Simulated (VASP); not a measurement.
Crystal: Ti3AlC.

```
CELL_PARAMETERS angstrom
4.16994 0.00000 0.00000
0.00000 4.16994 0.00000
0.00000 0.00000 4.16994
ATOMIC_POSITIONS crystal
Ti 0.00000 0.50000 0.50000
Ti 0.50000 0.00000 0.50000
Ti 0.50000 0.50000 0.00000
Al 0.00000 0.00000 0.00000
C 0.50000 0.50000 0.50000
```

The cell comes from a database or a generator and needn't be the stable form of this composition.

```yaml
Program: VASP 6.6.1
Task: relaxation of cell and atoms
Functional: LDA
Potentials_or_basis: VASP PAW LDA potentials, release 64 (Ti_sv, Al, C)
Cutoff: 600 eV
k_mesh: 5 × 5 × 5
Occupations: fermi-dirac, width 0.05 eV
Spin: no spin polarisation
```

At the start: pressure -7.0 GPa; volume 14.50 Å³/atom.

Problem. Where does the relaxation end?

Solution. Over 6 steps the energy falls by 14.5 meV/atom and the volume is 13.87 Å³/atom (-4.4 %); space group Pm-3m (No. 221, to 0.05 Å).

The path:
```
step  energy change (eV)  largest force (eV/Å)  pressure (GPa)  volume (Å³)
   1              0.0000                0.0000           -7.01        72.51
   2              0.0172                0.0000            9.11        66.05
   3             -0.0723                0.0000           -0.04        69.35
   4             -0.0723                0.0000            0.01        69.29
   5             -0.0723                0.0000            0.06        69.30
   6             -0.0723                0.0000            0.00        69.34
```

Final structure:
```xyz
5
Lattice="4.1083 0.0000 0.0000 0.0000 4.1083 0.0000 0.0000 0.0000 4.1082" Properties=species:S:1:pos:R:3 pbc="T T T"
Ti    4.1083    2.0541    2.0541
Ti    2.0541    4.1083    2.0541
Ti    2.0541    2.0541    0.0000
Al    0.0000    4.1083    4.1082
C     2.0541    2.0541    2.0541
```

Cost: the LDA cell relaxation behind this (5 atoms in its input) took 24 min of wall time on one MPI rank of Intel Xeon Platinum 8488C (Sapphire Rapids). Launch command: `mpirun -np 1 vasp_std > vasp.out`. The host was shared, so the time is rough.
